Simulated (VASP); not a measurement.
A run of VASP 6.6.1:

File POSCAR:

```
FeI2
1.0
    4.0400000000      0.0000000000      0.0000000000
   -2.0200000000      3.4987426313      0.0000000000
    0.0000000000      0.0000000000      6.7500000000
I Fe
2 1
Direct
    0.6666666667      0.3333333333      0.7500000000
    0.3333333333      0.6666666667      0.2500000000
    0.0000000000      0.0000000000      0.0000000000
```

The input INCAR.step1:

```
SYSTEM = FeI2
  PREC = Accurate
  ENCUT = 520
  EDIFF = 1E-6
  ISMEAR = -1
  SIGMA = 0.05
  LREAL = .False.
  LASPH = .True.
  NELM = 120
  ALGO = Normal
  ISIF = 2
  LWAVE = .False.
  LCHARG = .True.
  ISPIN = 2
  MAGMOM = 0 0 3
  LORBIT = 11
  LMAXMIX = 4
  GGA = PS
```

Contents of KPOINTS.step1:

```
Automatic mesh
0
Gamma
  8 8 4
  0 0 0
```

Contents of INCAR.step2:

```
SYSTEM = FeI2
  PREC = Accurate
  ENCUT = 520
  EDIFF = 1E-6
  ISMEAR = 0
  SIGMA = 0.05
  LREAL = .False.
  LASPH = .True.
  NELM = 120
  ALGO = Normal
  ISIF = 2
  LWAVE = .False.
  LCHARG = .False.
  ISPIN = 2
  MAGMOM = 0 0 3
  LORBIT = 11
  LMAXMIX = 4
  GGA = PS
  ICHARG = 11
```

KPOINTS.step2

```
path GMKGALHA,LM,KH
10
line-mode
reciprocal
 0.0000000000  0.0000000000  0.0000000000  G
 0.5000000000  0.0000000000  0.0000000000  M

 0.5000000000  0.0000000000  0.0000000000  M
 0.3333333333  0.3333333333  0.0000000000  K

 0.3333333333  0.3333333333  0.0000000000  K
 0.0000000000  0.0000000000  0.0000000000  G

 0.0000000000  0.0000000000  0.0000000000  G
 0.0000000000  0.0000000000  0.5000000000  A

 0.0000000000  0.0000000000  0.5000000000  A
 0.5000000000  0.0000000000  0.5000000000  L

 0.5000000000  0.0000000000  0.5000000000  L
 0.3333333333  0.3333333333  0.5000000000  H

 0.3333333333  0.3333333333  0.5000000000  H
 0.0000000000  0.0000000000  0.5000000000  A

 0.5000000000  0.0000000000  0.5000000000  L
 0.5000000000  0.0000000000  0.0000000000  M

 0.3333333333  0.3333333333  0.0000000000  K
 0.3333333333  0.3333333333  0.5000000000  H
```

Potentials or basis: VASP PAW PBE potentials, release 64 (I, Fe).

Command:

```bash
$ cat potpaw_PBE.64/I/POTCAR potpaw_PBE.64/Fe/POTCAR > POTCAR
$ cp INCAR.step1 INCAR
$ cp KPOINTS.step1 KPOINTS
$ mpirun -np 1 vasp_std > vasp.out
$ cp INCAR.step2 INCAR
$ cp KPOINTS.step2 KPOINTS
$ mpirun -np 1 vasp_std > vasp.out
```

Hardware: 1 thread of Intel(R) Xeon(R) 6975P-C (Granite Rapids) (shared host).

**Question.** How long does it take, and how much memory?

**Answer.** Run time: 2 min on 1 thread of Intel(R) Xeon(R) 6975P-C (Granite Rapids), on a shared host, peak memory 0.38 GiB. Counts: scf iterations 8, k points 90.
